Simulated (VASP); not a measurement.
# AgRhO2 (strained database structure): a PBE single-point calculation in VASP

INCAR

```
LASPH = .TRUE.
PREC = Accurate
LREAL = .FALSE.
IBRION = -1
ISIF = 2
SIGMA = 0.02
GGA = PE
NSW = 0
ENCUT = 520
NBANDS = 27
EDIFF = 1E-7
NELM = 120
LWAVE = .FALSE.
LCHARG = .FALSE.
ISMEAR = -1
```

KPOINTS

```
KPOINTS created by Atomic Simulation Environment
0
Gamma
10 10 10
0 0 0
```

KPOINTS_OPT

```
special points
11
Reciprocal
0.0000000000 0.0000000000 0.0000000000 1
0.5000000000 0.5000000000 0.5000000000 1
0.8197981162 0.1802018838 0.5000000000 1
0.5000000000 -0.1802018838 0.1802018838 1
0.5000000000 0.0000000000 0.0000000000 1
0.3401009419 -0.3401009419 0.0000000000 1
0.6598990581 0.0000000000 0.3401009419 1
0.5000000000 0.0000000000 0.5000000000 1
0.1000000000 0.4000000000 0.4000000000 1
0.4375000000 -0.4895830000 -0.4687500000 1
0.0885420000 0.4088540000 0.4088540000 1
```

POSCAR

```
Ag Rh O
 1.0000000000000000
     1.5647515688044145    0.9034097394807846    6.2287573215975822
    -1.5647515688044145    0.9034097394807846    6.2287573215975822
     0.0000000000000000   -1.8068194789115692    6.2287573216048342
 Ag  Rh  O
   1   1   2
Cartesian
 -0.0000000000000000 -0.0000000000000000  0.0000000000000000
  0.0000000000000000  0.0000000000250000  9.3431359824000015
  0.0000000000000001  0.0000000000443224 16.5644295620285824
 -0.0000000000000000  0.0000000000056775  2.1218424027714229
```

VASP ran with the recommended PBE PAW datasets (38 valence electrons in the cell).

Command

```
mpirun -np 1 vasp_std
```

OSZICAR

```
N       E                     dE             d eps       ncg     rms          rms(c)
DAV:   1     0.345675128340E+03    0.34568E+03   -0.22042E+04  6344   0.144E+03
DAV:   2    -0.919182812658E+01   -0.35487E+03   -0.34214E+03  6904   0.399E+02
DAV:   3    -0.255750211046E+02   -0.16383E+02   -0.16206E+02  7168   0.903E+01
DAV:   4    -0.257132127315E+02   -0.13819E+00   -0.13811E+00  6880   0.870E+00
DAV:   5    -0.257145016028E+02   -0.12889E-02   -0.12888E-02  6840   0.860E-01    0.237E+01
DAV:   6    -0.229744062590E+02    0.27401E+01   -0.14724E+01  6916   0.367E+01    0.127E+01
DAV:   7    -0.222437210657E+02    0.73069E+00   -0.41597E+00  6772   0.244E+01    0.925E+00
DAV:   8    -0.221676068698E+02    0.76114E-01   -0.68623E-01  6573   0.764E+00    0.243E+00
DAV:   9    -0.221566530976E+02    0.10954E-01   -0.53069E-02  7263   0.285E+00    0.343E-01
DAV:  10    -0.221568197241E+02   -0.16663E-03   -0.76822E-03  6647   0.598E-01    0.243E-01
DAV:  11    -0.221568386804E+02   -0.18956E-04   -0.58179E-04  6984   0.226E-01    0.789E-02
DAV:  12    -0.221568276981E+02    0.10982E-04   -0.81301E-05  7044   0.958E-02    0.222E-02
DAV:  13    -0.221568286319E+02   -0.93384E-06   -0.14984E-05  6681   0.305E-02    0.114E-02
DAV:  14    -0.221568279791E+02    0.65285E-06   -0.23026E-06  7093   0.115E-02    0.313E-03
DAV:  15    -0.221568279738E+02    0.52905E-08   -0.27395E-07  6707   0.443E-03
   1 F= -.22156828E+02 E0= -.22156828E+02  d E =-.773209E-07
       N       E                     dE             ncg
DAV:   1     0.797273817835E+04   -0.10776E+05      618
DAV:   2     0.424395995843E+04   -0.37288E+04      653
DAV:   3     0.408426564750E+04   -0.15969E+03      691
DAV:   4     0.408282604905E+04   -0.14396E+01      650
DAV:   5     0.408280914887E+04   -0.16900E-01      650
DAV:   6     0.408280870522E+04   -0.44365E-03      744
DAV:   7     0.408280869508E+04   -0.10139E-04      658
DAV:   8     0.408280869472E+04   -0.36270E-06      589
DAV:   9     0.408280869471E+04   -0.11087E-07      395
```

From OUTCAR

```
k-points           NKPTS =    116   k-points in BZ     NKDIM =    116   number of bands    NBANDS=     27

   NELECT =      38.0000    total number of electrons

   dimension x,y,z NGX =    48 NGY =   48 NGZ =   48
   dimension x,y,z NGXF=    96 NGYF=   96 NGZF=   96

  energy-cutoff  :      520.00
  volume of cell :       52.83
      direct lattice vectors                 reciprocal lattice vectors
     1.564751569  0.903409739  6.228757322     0.319539542  0.184486241  0.053515222
    -1.564751569  0.903409739  6.228757322    -0.319539542  0.184486241  0.053515222
     0.000000000 -1.806819479  6.228757322     0.000000000 -0.368972481  0.053515222

 k-points in reciprocal lattice and weights: KPOINTS created by Atomic Simulation Env
   0.00000000  0.00000000  0.00000000       0.001
   0.10000000 -0.00000000  0.00000000       0.006
   0.20000000 -0.00000000  0.00000000       0.006
   0.30000000 -0.00000000  0.00000000       0.006
   0.40000000  0.00000000  0.00000000       0.006
   0.50000000 -0.00000000  0.00000000       0.003
   0.10000000  0.10000000  0.00000000       0.006
   0.20000000  0.10000000  0.00000000       0.012
   ...

 E-fermi :   6.4482

 k-point     1 :       0.0000    0.0000    0.0000
  band No.  band energies     occupation
      1     -40.2984      2.00000
      2     -40.2984      2.00000
      3     -40.1475      2.00000
      4     -13.5038      2.00000
      5     -12.1058      2.00000
      6      -1.4345      2.00000
      7      -0.3099      2.00000
      8      -0.3099      2.00000
      9       1.2425      2.00000
     10       2.2864      2.00000
     11       2.2864      2.00000
     12       2.4812      2.00000
     13       2.9586      2.00000
     14       2.9586      2.00000
     15       3.3772      2.00000
     16       3.3772      2.00000
     17       4.6298      2.00000
     18       4.6298      2.00000
     19       5.3674      2.00000
     20       7.4881      0.00000
     21       9.1217      0.00000
     22       9.1217      0.00000
     23      11.8348      0.00000
     24      13.7075      0.00000
     25      17.3285      0.00000
     26      21.8565      0.00000
     27      22.5650      0.00000

 k-point     2 :       0.1000   -0.0000    0.0000
  band No.  band energies     occupation
      1     -40.3120      2.00000
      2     -40.3015      2.00000
      3     -40.1453      2.00000
      4     -13.4174      2.00000
      5     -12.1441      2.00000
      6      -1.3166      2.00000
      7      -0.3673      2.00000
      8      -0.2200      2.00000
      9       1.3786      2.00000
     10       2.2315      2.00000
     11       2.3732      2.00000
     12       2.5713      2.00000
     13       2.8655      2.00000
     14       2.8940      2.00000
     15       2.9265      2.00000
     16       3.1572      2.00000
     17       4.8506      2.00000
     18       4.9497      2.00000
     19       5.4190      2.00000
     20       7.6210      0.00000
     21       8.8067      0.00000
     22       9.0447      0.00000
     23      12.2448      0.00000
     24      13.9594      0.00000
     25      17.7314      0.00000
     26      20.8850      0.00000
     27      21.6090      0.00000

 k-point     3 :       0.2000   -0.0000    0.0000
  band No.  band energies     occupation
      1     -40.3476      2.00000
      2     -40.3096      2.00000
      3     -40.1394      2.00000
      4     -13.1868      2.00000
      5     -12.2420      2.00000
      6      -1.0029      2.00000
      7      -0.4345      2.00000
      8       0.0130      2.00000
      9       1.4593      2.00000
     10       1.8560      2.00000
     11       2.3403      2.00000
     12       2.3974      2.00000
     13       2.6543      2.00000
     14       2.6770      2.00000
     15       3.1077      2.00000
     16       3.1607      2.00000
     17       5.0826      2.00000
     18       5.4144      2.00000
     19       5.5633      2.00000
     20       7.7831      0.00000
     21       8.3446      0.00000
     22       8.8815      0.00000
     23      13.1234      0.00000
     24      14.6475      0.00000
     25      18.1890      0.00000
     26      18.8556      0.00000
     27      20.0217      0.00000

 k-point     4 :       0.3000   -0.0000    0.0000
  band No.  band energies     occupation
      1     -40.3913      2.00000
      2     -40.3196      2.00000
      3     -40.1321      2.00000
      4     -12.8967      2.00000
      5     -12.3543      2.00000
      6      -0.6454      2.00000
      7      -0.3979      2.00000
      8       0.2831      2.00000
      9       0.7973      2.00000
     10       1.6738      2.00000
     11       2.0107      2.00000
     12       2.1353      2.00000
     13       2.9646      2.00000
     14       2.9739      2.00000
     15       3.2153      2.00000
     16       3.5527      2.00000
     17       5.1905      2.00000
     18       5.6198      2.00000
     19       5.7395      2.00000
     20       7.7655      0.00000
     21       8.2753      0.00000
     22       8.7825      0.00000
     23      14.1508      0.00000
     24      14.8130      0.00000
     25      16.3013      0.00000
     26      18.6108      0.00000
     27      19.7970      0.00000

 k-point     5 :       0.4000    0.0000    0.0000
  band No.  band energies     occupation
      1     -40.4264      2.00000
      2     -40.3277      2.00000
      3     -40.1262      2.00000
      4     -12.6839      2.00000
      5     -12.4099      2.00000
      6      -0.6731      2.00000
      7      -0.1831      2.00000
      8       0.4625      2.00000
      9       0.6351      2.00000
     10       1.5137      2.00000
     11       1.6566      2.00000
     12       1.7883      2.00000
     13       3.2275      2.00000
     14       3.2521      2.00000
     15       3.4117      2.00000
     16       4.2086      2.00000
     17       5.1722      2.00000
     18       5.5199      2.00000
     19       5.7622      2.00000
     20       7.9698      0.00000
     21       8.4974      0.00000
     22       8.8035      0.00000
     23      12.7242      0.00000
     24      15.2581      0.00000
     25      16.9266      0.00000
     26      17.5274      0.00000
     27      18.8344      0.00000

 k-point     6 :       0.5000   -0.0000    0.0000
  band No.  band energies     occupation
      1     -40.4397      2.00000
      2     -40.3308      2.00000
      3     -40.1239      2.00000
      4     -12.6364      2.00000
      5     -12.3936      2.00000
      6      -0.8029      2.00000
      7      -0.0573      2.00000
      8       0.5144      2.00000
      9       0.9113      2.00000
     10       1.1779      2.00000
     11       1.5017      2.00000
     12       1.7264      2.00000
     13       3.2515      2.00000
     14       3.3678      2.00000
     15       3.5358      2.00000
     16       4.7863      2.00000
     17       4.9715      2.00000
     18       5.4048      2.00000
     19       5.6839      2.00000
     20       8.1063      0.00000
     21       8.8351      0.00000
     22       8.8787      0.00000
     23      11.5551      0.00000
     24      16.0903      0.00000
     25      16.7502      0.00000
     26      17.3205      0.00000
     27      18.4917      0.00000

 k-point     7 :       0.1000    0.1000    0.0000
  band No.  band energies     occupation
      1     -40.3120      2.00000
      2     -40.3015      2.00000
      3     -40.1453      2.00000
      4     -13.4150      2.00000
      5     -12.1476      2.00000
      6      -1.3027      2.00000
      7      -0.3577      2.00000
      8      -0.2224      2.00000
      9       1.3778      2.00000
     10       2.2312      2.00000
     11       2.3732      2.00000
     12       2.5888      2.00000
     13       2.6558      2.00000
     14       2.8847      2.00000
     15       3.0810      2.00000
     16       3.1514      2.00000
     17       4.8738      2.00000
     18       4.9313      2.00000
     19       5.4615      2.00000
     20       7.6112      0.00000
     21       8.8160      0.00000
     22       9.0539      0.00000
     23      12.1783      0.00000
     24      14.0091      0.00000
     25      17.7240      0.00000
     26      20.8117      0.00000
     27      21.6443      0.00000

 ...

  Total       -0.4205571     -0.4205571      0.2310637      0.0000000      0.0000000      0.0000000
  in kB      -12.7541865    -12.7541865      7.0074405      0.0000000      0.0000000      0.0000000
  external PRESSURE =      -6.1669775 kB  Pullay stress =       0.0000000 kB

 POSITION                                       TOTAL-FORCE (eV/Angst)
 -----------------------------------------------------------------------------------
      0.00000      0.00000      0.00000         0.000000      0.000000      0.000000
      0.00000      0.00000      9.34314        -0.000000      0.000000      0.000000
      0.00000      0.00000     16.56443         0.000000     -0.000000     -0.015516
      0.00000      0.00000      2.12184         0.000000      0.000000      0.015516
 -----------------------------------------------------------------------------------
    total drift:                               -0.000000     -0.000000      0.000000

  FREE ENERGIE OF THE ION-ELECTRON SYSTEM (eV)
  ---------------------------------------------------
  free  energy   TOTEN  =       -22.1568279738 eV

  energy  without entropy=      -22.1568278965  energy(sigma->0) =      -22.15682794
```

```json
{
 "gap between bands v and c": "0.44 eV",
 "least direct gap": "0.72 eV",
 "pressure": "-0.6 GPa",
 "largest force": "0.02 eV/Å"
}
```

Band v is the last that the valence electrons fill when counted band by band, and c is the next.

The run took about 7.5 min on one core of a shared host (Intel Xeon Platinum 8488C) and held 0.48 GiB at most.
